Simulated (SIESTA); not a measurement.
# DyN (Fm-3m) in SIESTA: notebook, part 2 of 2

SIESTA 5.4.2. Earlier steps stand in the parts before.

## (3) Band structure, BLYP, collinear spin, ferromagnetic start

Contents of DyN.fdf:

```
SystemName                      DyN
SystemLabel                     DyN
NumberOfSpecies                 2
NumberOfAtoms                   2
%block ChemicalSpeciesLabel
  1  66 Dy
  2   7 N
%endblock ChemicalSpeciesLabel

LatticeConstant                 1.0 Ang
%block LatticeVectors
     0.0000000000     2.4525000000     2.4525000000
     2.4525000000     0.0000000000     2.4525000000
     2.4525000000     2.4525000000     0.0000000000
%endblock LatticeVectors
AtomicCoordinatesFormat         Fractional
%block AtomicCoordinatesAndAtomicSpecies
     0.0000000000     0.0000000000     0.0000000000  1  Dy
     0.5000000000     0.5000000000     0.5000000000  2  N
%endblock AtomicCoordinatesAndAtomicSpecies

%block kgrid.MonkhorstPack
    9   0   0  0.0
    0   9   0  0.0
    0   0   9  0.0
%endblock kgrid.MonkhorstPack
XC.Functional                   GGA
XC.Authors                      BLYP
PAO.BasisSize                   DZP
PAO.EnergyShift                 0.003 Ry
Mesh.Cutoff                     800 Ry
Spin                            polarized
%block DM.InitSpin
    1   5.000
    2   0.000
%endblock DM.InitSpin
OccupationFunction              FD
ElectronicTemperature           0.05 eV
MaxSCFIterations                200
SCF.MustConverge                false
SCF.Mixer.Method                Pulay
SCF.Mixer.Weight                0.1
SCF.Mixer.History               10
SCF.DM.Tolerance                5.0e-05
SCF.H.Tolerance                 1.0e-03 eV
WriteForces                     true
Charge.Mulliken                 end
BandLinesScale                  ReciprocalLatticeVectors
%block BandLines
    1    0.000000   0.000000   0.000000  \Gamma
   12    0.500000   0.000000   0.500000  X
    6    0.500000   0.250000   0.750000  W
    4    0.375000   0.375000   0.750000  K
   13    0.000000   0.000000   0.000000  \Gamma
   11    0.500000   0.500000   0.500000  L
    8    0.625000   0.250000   0.625000  U
    4    0.500000   0.250000   0.750000  W
    9    0.500000   0.500000   0.500000  L
    8    0.375000   0.375000   0.750000  K
    1    0.625000   0.250000   0.625000  U
    4    0.500000   0.000000   0.500000  X
%endblock BandLines
%block SyntheticAtoms
  1
  6 6 5 5
  2.0 0.0 1.0 0.0
%endblock SyntheticAtoms
%block PAO.Basis
  Dy 5
  n=5 0 2
    3.597 0.000
  n=6 0 2
    8.703 0.000
  n=5 1 2
    4.334 0.000
  n=6 1 1
    8.703
  n=5 2 2
    8.496 0.000
%endblock PAO.Basis
```

Potentials or basis: PseudoDojo 0.4 standard with PseudoDojo 3+ lanthanides (4f in the core) (PBE files), DZP (energy shift 0.003 Ry; two zetas on semicore shells).

Run with:

```console
$ siesta DyN.fdf > DyN.out 2>&1
```

Run time: 2.7 min. Hardware: 1 thread of Arm Neoverse V1, shared host; peak memory 0.32 GiB.

Results (log left out):

```
Free energy             : -1462.7759 eV
Pressure                : 6.2 GPa
Band gap on the k mesh  : 0.12 eV, indirect (least direct gap 0.49 eV)
Band gap along the path : 0.05 eV, indirect (least direct gap 0.40 eV)
Net moment              : 0.00 μB per cell
```

Levels at the corners of the path, in eV from the valence-band top:
Spin up:
```tsv
point	band 6	band 7	band 8	band 9	band 10	band 11
Γ	0.00	0.00	0.00	3.01	3.01	3.01
X	-1.39	-0.35	-0.35	0.05	7.05	7.36
W	-2.34	-1.51	-1.51	4.09	4.09	7.52
K	-2.30	-1.52	-1.40	2.44	6.54	7.31
Γ	0.00	0.00	0.00	3.01	3.01	3.01
L	-4.33	-2.47	-2.47	5.76	6.45	6.45
U	-2.30	-1.52	-1.40	2.44	6.54	7.31
W	-2.34	-1.51	-1.51	4.09	4.09	7.52
L	-4.33	-2.47	-2.47	5.76	6.45	6.45
K	-2.30	-1.52	-1.40	2.44	6.54	7.31
U	-2.30	-1.52	-1.40	2.44	6.54	7.31
X	-1.39	-0.35	-0.35	0.05	7.05	7.36
```
Spin down:
| point | band 5 | band 6 | band 7 | band 8 | band 9 | band 10 | band 11 | band 12 |
| --- | --- | --- | --- | --- | --- | --- | --- | --- |
| Γ | -13.12 | 0.00 | 0.00 | 0.00 | 3.01 | 3.01 | 3.01 | 3.96 |
| X | -12.65 | -1.39 | -0.35 | -0.35 | 0.05 | 7.05 | 7.36 | 8.20 |
| W | -12.13 | -2.34 | -1.51 | -1.51 | 4.09 | 4.09 | 7.52 | 8.21 |
| K | -12.16 | -2.30 | -1.52 | -1.40 | 2.44 | 6.54 | 7.31 | 7.99 |
| Γ | -13.12 | 0.00 | 0.00 | 0.00 | 3.01 | 3.01 | 3.01 | 3.96 |
| L | -11.22 | -4.33 | -2.47 | -2.47 | 5.76 | 6.45 | 6.45 | 7.83 |
| U | -12.16 | -2.30 | -1.52 | -1.40 | 2.44 | 6.54 | 7.31 | 7.99 |
| W | -12.13 | -2.34 | -1.51 | -1.51 | 4.09 | 4.09 | 7.52 | 8.21 |
| L | -11.22 | -4.33 | -2.47 | -2.47 | 5.76 | 6.45 | 6.45 | 7.83 |
| K | -12.16 | -2.30 | -1.52 | -1.40 | 2.44 | 6.54 | 7.31 | 7.99 |
| U | -12.16 | -2.30 | -1.52 | -1.40 | 2.44 | 6.54 | 7.31 | 7.99 |
| X | -12.65 | -1.39 | -0.35 | -0.35 | 0.05 | 7.05 | 7.36 | 8.20 |

Caveat: the magnetic or orbital state may not be the lowest; short orbitals over semicore shells can move pressures by several GPa; the potentials were made for another functional, which shifts forces and pressure; spin-orbit coupling is left out, which moves the levels of the heavy elements; the 4f electrons are frozen in the core as for a trivalent ion, so they carry no moment and show no levels; the basis of atomic orbitals isn't converged, which shifts pressures, moduli and gaps. The state reached can hang on the start; a lower one may exist.

## (4) Band structure, vdW-DF-cx, collinear spin, ferromagnetic start

DyN.fdf, as its differences from that of step 3:

```diff
@@ -26,4 +26,4 @@
 %endblock kgrid.MonkhorstPack
-XC.Functional                   GGA
-XC.Authors                      BLYP
+XC.Functional                   VDW
+XC.Authors                      BH
 PAO.BasisSize                   DZP
@@ -72,3 +72,3 @@
   n=6 0 2
-    8.703 0.000
+    8.826 0.000
   n=5 1 2
@@ -76,5 +76,5 @@
   n=6 1 1
-    8.703
+    8.826
   n=5 2 2
-    8.496 0.000
+    8.634 0.000
 %endblock PAO.Basis
```

Run with:

```console
$ siesta < DyN.fdf > DyN.out 2>&1
```

Run time: 3.1 min. Hardware: 1 thread of Arm Neoverse V1, shared host; peak memory 0.41 GiB.

The run converged. Its results:

```
Free energy            : -1465.7576 eV
Pressure               : -3.8 GPa
Band gap on the k mesh : none (metal or under the smearing width)
Net moment             : 0.00 μB per cell
```

Levels at the corners of the path, in eV from the Fermi level:
Spin up:
```
point  band 5  band 6  band 7  band 8  band 9  band 10  band 11  band 12
    Γ  -13.09    0.05    0.05    0.05    3.07     3.07     3.07     3.75
    X  -12.60   -1.41   -0.31   -0.31   -0.05     7.23     7.45     8.42
    W  -12.06   -2.31   -1.53   -1.53    4.10     4.10     7.67     8.44
    K  -12.10   -2.32   -1.54   -1.35    2.40     6.61     7.49     8.12
    Γ  -13.09    0.05    0.05    0.05    3.07     3.07     3.07     3.75
    L  -11.14   -4.39   -2.42   -2.42    5.83     6.60     6.60     7.54
    U  -12.10   -2.32   -1.54   -1.35    2.40     6.61     7.49     8.12
    W  -12.06   -2.31   -1.53   -1.53    4.10     4.10     7.67     8.44
    L  -11.14   -4.39   -2.42   -2.42    5.83     6.60     6.60     7.54
    K  -12.10   -2.32   -1.54   -1.35    2.40     6.61     7.49     8.12
    U  -12.10   -2.32   -1.54   -1.35    2.40     6.61     7.49     8.12
    X  -12.60   -1.41   -0.31   -0.31   -0.05     7.23     7.45     8.42
```
Spin down:
| point | band 4 | band 5 | band 6 | band 7 | band 8 | band 9 | band 10 | band 11 | band 12 | band 13 |
| --- | --- | --- | --- | --- | --- | --- | --- | --- | --- | --- |
| Γ | -21.14 | -13.09 | 0.05 | 0.05 | 0.05 | 3.07 | 3.07 | 3.07 | 3.75 | 5.26 |
| X | -21.48 | -12.60 | -1.41 | -0.31 | -0.31 | -0.05 | 7.23 | 7.45 | 8.42 | 8.42 |
| W | -21.57 | -12.06 | -2.31 | -1.53 | -1.53 | 4.10 | 4.10 | 7.67 | 8.44 | 9.25 |
| K | -21.40 | -12.10 | -2.32 | -1.54 | -1.35 | 2.40 | 6.61 | 7.49 | 8.12 | 9.27 |
| Γ | -21.14 | -13.09 | 0.05 | 0.05 | 0.05 | 3.07 | 3.07 | 3.07 | 3.75 | 5.26 |
| L | -21.23 | -11.14 | -4.39 | -2.42 | -2.42 | 5.83 | 6.60 | 6.60 | 7.54 | 10.83 |
| U | -21.40 | -12.10 | -2.32 | -1.54 | -1.35 | 2.40 | 6.61 | 7.49 | 8.12 | 9.27 |
| W | -21.57 | -12.06 | -2.31 | -1.53 | -1.53 | 4.10 | 4.10 | 7.67 | 8.44 | 9.25 |
| L | -21.23 | -11.14 | -4.39 | -2.42 | -2.42 | 5.83 | 6.60 | 6.60 | 7.54 | 10.83 |
| K | -21.40 | -12.10 | -2.32 | -1.54 | -1.35 | 2.40 | 6.61 | 7.49 | 8.12 | 9.27 |
| U | -21.40 | -12.10 | -2.32 | -1.54 | -1.35 | 2.40 | 6.61 | 7.49 | 8.12 | 9.27 |
| X | -21.48 | -12.60 | -1.41 | -0.31 | -0.31 | -0.05 | 7.23 | 7.45 | 8.42 | 8.42 |

Caveat: the magnetic or orbital state may not be the lowest; short orbitals over semicore shells can move pressures by several GPa; the potentials were made for another functional, which shifts forces and pressure; spin-orbit coupling is left out, which moves the levels of the heavy elements; the 4f electrons are frozen in the core as for a trivalent ion, so they carry no moment and show no levels; the basis of atomic orbitals isn't converged, which shifts pressures, moduli and gaps. The state reached can hang on the start; a lower one may exist.

## (5) For comparison

An earlier run on the cell as given: functional PBEsol; potentials or basis PseudoDojo 0.4 standard with PseudoDojo 3+ lanthanides (4f in the core) (PBE and PBEsol files); basis DZP (energy shift 0.003 Ry; two zetas on semicore shells); grid cutoff 800 Ry; energy shift 0.003 Ry; k mesh 9 × 9 × 9; occupations fermi-dirac, width 0.05 eV; collinear spin, ferromagnetic start; starting moments [5.0, 0.0] μB.

- Pressure: -4.4 GPa
- Band gap on the k mesh: none (metal or under the smearing width)
- Net moment: 0.00 μB per cell
- Hirshfeld charges: Dy +0.38; N -0.38 e
- Voronoi charges: Dy +0.49; N -0.49 e

## (6) Summary

```tsv
task	level	potentials or basis	gap on the mesh (eV)	pressure (GPa)	moment (μB)
band structure	AM05	PseudoDojo 0.4 standard with PseudoDojo 3+ lanthanides (4f in the core) (PBEsol and PBE files), DZP (energy shift 0.003 Ry; two zetas on semicore shells)	none	-4.2	0.00
band structure	BLYP	PseudoDojo 0.4 standard with PseudoDojo 3+ lanthanides (4f in the core) (PBE files), DZP (energy shift 0.003 Ry; two zetas on semicore shells)	0.12	6.2	0.00
band structure	vdW-DF-cx	PseudoDojo 0.4 standard with PseudoDojo 3+ lanthanides (4f in the core) (PBE files), DZP (energy shift 0.003 Ry; two zetas on semicore shells)	none	-3.8	0.00
single point	PBEsol	PseudoDojo 0.4 standard with PseudoDojo 3+ lanthanides (4f in the core) (PBE and PBEsol files), DZP (energy shift 0.003 Ry; two zetas on semicore shells)	none	-4.4	0.00
```

Alike in all rows: spin collinear, ferromagnetic start; cell as given; k mesh 9 × 9 × 9; smearing fermi-dirac 0.05 eV; grid cutoff 800 Ry; energy shift 0.003 Ry.

Caveats: the magnetic or orbital state may not be the lowest; the potentials were made for another functional, which shifts forces and pressure; short orbitals over semicore shells can move pressures by several GPa; spin-orbit coupling is left out, which moves the levels of the heavy elements; the 4f electrons are frozen in the core as for a trivalent ion, so they carry no moment and show no levels; the basis of atomic orbitals isn't converged, which shifts pressures, moduli and gaps.

Total energies depend on the potentials used, so only differences within one code and one set of settings carry meaning.
